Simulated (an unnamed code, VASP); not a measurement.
# MgSi: VASP beside the unnamed code

File POSCAR:

```
MgSi
1.0
    2.9083940000      0.0000000000      0.0000000000
    0.0000000000      2.9083940000      0.0000000000
    0.0000000000      0.0000000000      4.1034270000
Mg Si
1 1
Direct
   -0.0687664739      0.0000000000      0.0000000000
    0.5000000000      0.5000000000      0.5000000000
```

Contents of INCAR.step1:

```
SYSTEM = MgSi
PREC     = Accurate       ! precision mode
ENCUT    = 520            ! plane-wave cutoff, eV
ISMEAR   = -1             ! smearing method
SIGMA    = 0.1            ! smearing width, eV
LREAL    = .False.        ! projectors in reciprocal space
LASPH    = .True.         ! aspherical terms in the spheres
NELM     = 80             ! most SCF steps
NBANDS   = 10             ! bands
GGA      = PE             ! functional
ALGO     = Normal         ! electronic algorithm
EDIFF    = 1E-4           ! SCF threshold, eV
LWAVE    = .True.         ! write WAVECAR
LCHARG   = .False.        ! write CHGCAR
```

INCAR.step2

```
SYSTEM = MgSi
PREC     = Accurate       ! precision mode
ENCUT    = 520            ! plane-wave cutoff, eV
EDIFF    = 1E-6           ! SCF threshold, eV
ISMEAR   = -1             ! smearing method
SIGMA    = 0.1            ! smearing width, eV
LREAL    = .False.        ! projectors in reciprocal space
LASPH    = .True.         ! aspherical terms in the spheres
NELM     = 80             ! most SCF steps
ALGO     = Normal         ! electronic algorithm
ISIF     = 2              ! what is computed and relaxed
LWAVE    = .False.        ! write WAVECAR
LCHARG   = .False.        ! write CHGCAR
METAGGA  = R2SCAN         ! meta-GGA
LMIXTAU  = .True.       
NBANDS   = 10             ! bands
ISTART   = 1
```

Contents of KPOINTS:

```
regular mesh
0
Gamma
  9 9 7
  0 0 0
```

Input for the unnamed code:

```yaml
crystal:
  lattice:
    - [2.908394, 0.0, 0.0]
    - [0.0, 2.908394, 0.0]
    - [0.0, 0.0, 4.103427]
  atoms:
    - { symbol: Mg, position: [-0.0687664738683961, 0.0, 0.0] }
    - { symbol: Si, position: [0.5, 0.5, 0.5] }
kpoints:
  mp_grid:
    grid: [9, 9, 7]
hamiltonian:
  xc: r2scan
scf:
  occupations:
    method: fermi_dirac
    width: 0.1
output:
  forces: true
```

The cell comes from a database or a generator and needn't be the stable form of this composition.

Alike in both runs: task single point; functional r2SCAN; k mesh 9 × 9 × 7; occupations fermi-dirac, width 0.1 eV; no spin polarisation.

|  | VASP | unnamed code |
| --- | --- | --- |
| version | VASP 6.6.1 | unnamed code |
| potentials or method | VASP PAW PBE potentials, release 64 (Mg, Si) | plane waves, PAW |
| plane-wave cutoff (eV) | 520 | 500 |
| valence electrons in the cell | 6 | 14 |

```tsv
	VASP	unnamed code	unnamed code less VASP
rms of the force components (eV/Å)	0.197	0.199	+0.0023
```

Atom by atom the forces differ by 0.002 eV/Å (rms over components). The two sets of potentials don't hold the same shells in valence.

Caveats: the PAW data sets were made with another functional, which shifts forces and pressure a little (VASP).

Cost of the runs:

- unnamed code: 8.4 s of wall time on 1 thread of an Arm Neoverse V1.

Each time is that of a single run on a host shared with other jobs, which can slow it. A time includes anything else that the run computed. The unnamed code was a development build.
